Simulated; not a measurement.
**AlCu: strain energy, fitted**

AlCu, P-1, a = 4.104 Å, b = 6.382 Å, c = 6.399 Å, α, β, γ = 102.0°, 108.6°, 108.7°. The structure is a Materials Project entry; whether it is the stable form wasn't checked. The program: PBE, PAW, 420 eV, Γ-centred 10×6×6 mesh on 10 atoms, Gaussian smearing 0.10 eV; no spin polarisation. Series: shear of c along a, cell held, atoms relaxed; x is the strain in per cent (engineering shear). y is the free energy over the unstrained cell, V0 = 14.104 Å³/atom.

```
x (%) y (meV/atom)
 -3.0             ?
 -1.5          0.52
  0.0          0.00
  1.5          0.94
  3.0          3.38
```

Fit y = c2 x² + c3 x³ to the other rows, turn c2 into a modulus, and predict the missing energy.

Least squares on the rows shown. y = 0.2980 x² + 0.02696 x³. In eV per unit strain² c2 is 2.980; this is the shear stiffness (E = ½ C V0 γ²): 2 × 2.980 × 160.2 / (14.104) = 68 GPa. At x = -3.0 the fit asked for gives 1.95 meV/atom. The run gave 2.50 meV/atom, so the fit is 0.55 meV/atom too low, 16 % of the span of the series, against an rms of 0.11 meV/atom on the fitted rows. The row lies outside the fitted range. With a term in x⁴ added, a fit to the same known rows (none to spare) predicts 0.02 meV/atom, further off still.

Cost: 5 runs of about 16 core-minutes in all, on Arm Neoverse V2 (shared hosts).